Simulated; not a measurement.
**Pb: equation of state with LDA**

Pb:

```
Pb
1.0
    -1.97966    1.97966    1.97966
     1.97966   -1.97966    1.97966
     1.97966    1.97966   -1.97966
Pb
1
Direct
  0.00000 0.00000 0.00000
```

This isn't the form of Pb at room conditions, which is fcc.

| Item | Value |
| --- | --- |
| Program | unnamed code |
| Task | equation of state |
| Functional | LDA |
| Potentials or basis | all-electron LAPW, scalar-relativistic |
| Basis error allowed | 0.001 eV/atom |
| k mesh | 9 × 9 × 9 |
| Occupations | fermi-dirac, width 0.05 eV |
| Spin | no spin polarisation |

```
Equilibrium volume : 28.72 Å³/atom (rough: see the caveat)
Bulk modulus       : 55 GPa (rough)
```

Energy against volume, from the lowest point:
```
volume (Å³/atom)  energy (meV/atom)
          29.172               0.00
          29.792               5.14
          30.413              13.84
          31.034              25.59
          31.654              39.99
          32.275              56.63
          32.896              75.18
```

All runs of the series together: 21 s on 1 thread of Arm Neoverse V2, with other jobs on the host.

Caveat: the minimum lies near or beyond the end of the volumes run. The run has no spin-orbit coupling, so splittings on Pb are missing.
